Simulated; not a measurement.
Structure: a 12-atom cell of SiO2 started from a crystallographic database, at its r2SCAN minimum. It is orthorhombic, Ima2 (No. 46); a = 9.837 Å, b = 8.545 Å, c = 5.104 Å in the conventional setting, 17.88 Å³ an atom. Si is surrounded by 4 O at 1.60–1.62 Å; O is surrounded by 2 Si at 1.61–1.62 Å; O is surrounded by 2 Si at 1.62 Å; O is surrounded by 2 Si at 1.60 Å.

```cif
data_structure
_symmetry_space_group_name_H-M 'Ima2'
_symmetry_Int_Tables_number 46
_cell_length_a 9.8371
_cell_length_b 8.5454
_cell_length_c 5.1038
_cell_angle_alpha 90.000
_cell_angle_beta 90.000
_cell_angle_gamma 90.000
_cell_volume 429.04
loop_
_atom_site_label
_atom_site_type_symbol
_atom_site_symmetry_multiplicity
_atom_site_Wyckoff_symbol
_atom_site_fract_x
_atom_site_fract_y
_atom_site_fract_z
_atom_site_occupancy
Si1 Si 8 c 0.09201 0.65018 0.49962 1
O1 O 8 c 0.05877 0.78671 0.29038 1
O2 O 4 b 0.25000 0.60060 0.47648 1
O3 O 4 a 0.00000 0.50000 0.43810 1
```

The questions ask for values computed with a PAW code on this geometry. Calculated for a static, non-magnetic cell.

Given (6×6×6 mesh): With r2SCAN the valence top lies at k = (0.188, 0.448, -0.448) and the conduction bottom at Γ, 6.45 eV higher; the smallest vertical gap, at Γ, is 6.70 eV.

(1) How does the gap change from r2SCAN to HSE06 (4×4×4)?

(2) How does the gap change from r2SCAN to PBE0 (4×4×4)?

(3) How strongly does the crystal screen a field with clamped ions (r2SCAN)?

(4) What do these levels agree on?

Results:

(1) The HSE06 gap is indirect, 7.45 eV (k = (0.188, 0.448, -0.448) to Γ), below the direct gap of 7.71 eV at Γ. The gap differs by +1.00 eV from r2SCAN's.

(2) With PBE0 the valence top lies at k = (0.188, 0.448, -0.448) and the conduction bottom at Γ, 8.22 eV higher; the smallest vertical gap, at Γ, is 8.47 eV. The gap differs by +1.77 eV from r2SCAN's.

(3) ε∞: 1.91 along x and y, 1.96 along z. Born charges, averaged over directions: Si +3.26, O -1.69 to -1.60 e. The program notes that the ground state's band table doesn't vouch for all the bands that the response reads.

(4) All these functionals give a gap of the same kind, indirect.

Where an edge lies off the special points, it is a point of the mesh or the k point where a search put PBE's edge or least direct gap, reused for the other functionals, whose own edges may lie a little apart.

Coordinates of k points refer to the reciprocal vectors of the primitive cell of the runs.

PBE's own run along the path (5.73 eV) came before the search for the edges and missed one, so it isn't listed.

Timing: 7 timed runs behind this (inputs of 12 atoms) took 20 s to 2.9 min of wall time each (median 99 s), on one NVIDIA H100 GPU, with 2 threads of AMD EPYC 7R13 (Zen 3). Of these: r2SCAN single point, 20 s; PBE band structure, 23 s; r2SCAN relaxation, 58 s; HSE06 single point, 99 s; PBE0 single point, 1.7 min; PBE relaxation, 2.6 min. The times give a sense of scale, and aren't a controlled comparison. The hosts were shared with other jobs. The program was a development build.
